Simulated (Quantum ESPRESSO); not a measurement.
A run of Quantum ESPRESSO 7.5 is set up as follows.

Contents of pw.in:

```
&CONTROL
  calculation = 'vc-relax'
  prefix = 'pwscf'
  outdir = './tmp'
  pseudo_dir = './pseudo'
  tprnfor = .true.
  tstress = .true.
  disk_io = 'low'
  nstep = 40
  forc_conv_thr = 0.0004
  etot_conv_thr = 1d-05
/
&SYSTEM
  ibrav = 0
  celldm(1) = 8
  nat = 2
  ntyp = 2
  ecutwfc = 52
  ecutrho = 414
  nbnd = 21
  occupations = 'smearing'
  smearing = 'fd'
  degauss = 0.00367493
/
&ELECTRONS
  conv_thr = 4d-10
  electron_maxstep = 120
  mixing_beta = 0.5
/
&IONS
  ion_dynamics = 'bfgs'
/
&CELL
  cell_dynamics = 'bfgs'
  press = 200
  press_conv_thr = 0.3
/
ATOMIC_SPECIES
Rh   102.9055 rh_pbesol_v1.4.uspp.F.UPF
Nb    92.9064 nb_pbesol_v1.uspp.F.UPF
CELL_PARAMETERS alat
  0.6713252057733   0.0000000000000   0.0000000000000
  0.0000000000000   0.6713252057733   0.0000000000000
  0.0000000000000   0.0000000000000   0.8997458510874
ATOMIC_POSITIONS crystal
Rh     0.5000000000    0.5000000000    0.5000000000
Nb     0.0000000000    0.0000000000    0.0000000000
K_POINTS automatic
9 9 7 0 0 0
```

Potentials or basis: GBRV 1.5 PBEsol.

Launch:

```sh
$ OMP_NUM_THREADS=1 mpirun -n 2 pw.x -nk 2 -in pw.in > pw.out
```

Question: Estimate the relaxed cell.

Answer: a = 2.751 Å, b = 2.751 Å, c = 3.767 Å, α = 90.00°, β = 90.00°, γ = 90.00°.

Question: What does it give for the relaxed volume?

Answer: 14.25 Å³/atom.

Question: What does it give for the band gap on the k mesh?

Answer: None (metal or under the smearing width).

Question: Estimate the space group after relaxing (to 0.05 Å).

Answer: P4/mmm (No. 123).

The path:
```tsv
step	energy change (eV)	largest force (eV/Å)	pressure (GPa)	volume (Å³)
1	0.0000	0.0000	-1.22	30.77
2	0.2767	0.0000	32.32	27.56
3	0.1043	0.0000	18.79	28.63
4	0.1150	0.0000	19.82	28.53
5	0.1187	0.0000	20.13	28.50
6	0.1176	0.0000	20.03	28.51
7	0.1174	0.0000	20.00	28.51
```

Run time: the PBEsol cell relaxation behind this (2 atoms in its input) took 1.7 min of wall time on 2 MPI ranks of Arm Neoverse V1. The host was shared, so the time is rough.
